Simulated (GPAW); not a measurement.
Crystal: MnS.

```
CELL_PARAMETERS angstrom
0.00000 2.47346 2.47346
2.47346 0.00000 2.47346
2.47346 2.47346 0.00000
ATOMIC_POSITIONS crystal
Mn 0.00000 0.00000 0.00000
S 0.75000 0.75000 0.75000
```

The cell is a database's computed one.

```yaml
Program: GPAW 26.7.0
Task: relaxation of cell and atoms
Functional: PBEsol
Dispersion: D4
Potentials_or_basis: PAW data sets generated in the run's folder for this functional
Cutoff: 600 eV
Basis: pw
k_mesh: 9 × 9 × 9
Occupations: fermi-dirac, width 0.05 eV
Spin: collinear spin, ferromagnetic start
Starting_moments: "[4.0, 0.0] μB"
```

At the start: pressure -5.0 GPa; volume 15.13 Å³/atom.

Q: Where does the relaxation end?

A: Over 4 steps the energy falls by 8.0 meV/atom and the volume is 14.60 Å³/atom (-3.5 %); space group F-43m (No. 216, to 0.05 Å); moment 0.17 μB per cell.

Step by step:
| step | energy change (eV) | largest force (eV/Å) | pressure (GPa) | volume (Å³) |
| --- | --- | --- | --- | --- |
| 1 | 0.0000 | 0.0000 | -4.98 | 30.27 |
| 2 | -0.0059 | 0.0000 | -4.02 | 30.05 |
| 3 | -0.0132 | 0.0000 | -2.21 | 29.67 |
| 4 | -0.0160 | 0.0000 | 0.18 | 29.21 |

Final structure:
```xyz
2
Lattice="0.0000 2.4443 2.4443 2.4443 0.0000 2.4443 2.4443 2.4443 0.0000" Properties=species:S:1:pos:R:3 pbc="T T T"
Mn    0.0000    0.0000    0.0000
S     3.6665    3.6665    3.6665
```

Caveat: each step starts from the last one's moments, so a moment once lost doesn't come back; the real-space grid changes only in steps as the cell moves; the moment fell far below its start of 4 μB, so a state of higher moment may lie lower in energy; pairwise dispersion overbinds metals, which lowers pressure and volume.

Cost: the PBEsol+D4 cell relaxation behind this (2 atoms in its input) took 4.9 min of wall time on one thread of Arm Neoverse V1. The host was shared with other jobs.
